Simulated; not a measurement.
The system is VS.

```
CELL_PARAMETERS angstrom
3.34000 0.00000 0.00000
-1.67000 2.89252 0.00000
0.00000 0.00000 5.78500
ATOMIC_POSITIONS crystal
V 0.00000 0.00000 0.50000
V 0.00000 0.00000 0.00000
S 0.66667 0.33333 0.75000
S 0.33333 0.66667 0.25000
```

Program: an electronic-structure code. Alike in all runs: potentials or basis built-in PAW; cell as given; k mesh 9 × 9 × 5; cutoff (eV) 420. Hardware: 2 threads of Arm Neoverse N1, with other jobs on the host.

Problem. Order these runs on this cell by their wall time, lowest first.
A. task band structure; level LDA+U; spin collinear, ferrimagnetic start; U V d U = 2.5 eV; fixed moment (μB) 4; smearing gaussian 0.01 eV; points for each segment of the path 14; hubbard projectors ortho-atomic (the default); double counting fll (the default)
B. task single point; level PBEsol; spin collinear, ferromagnetic start; smearing gaussian 0.05 eV
C. task density of states; level RPBE; spin collinear, antiferromagnetic start; smearing tetrahedron

Solution. B (8.2 s), C (30 s), A (240 s).

Caveats: the starting moments weren't kept; with tetrahedron occupations forces and stress needn't match the slope of the energy (some runs); the magnetic or orbital state may not be the lowest (some runs); the total moment is fixed, so each spin has its own Fermi level (some runs).

Runs at the PBE level aren't shown here.
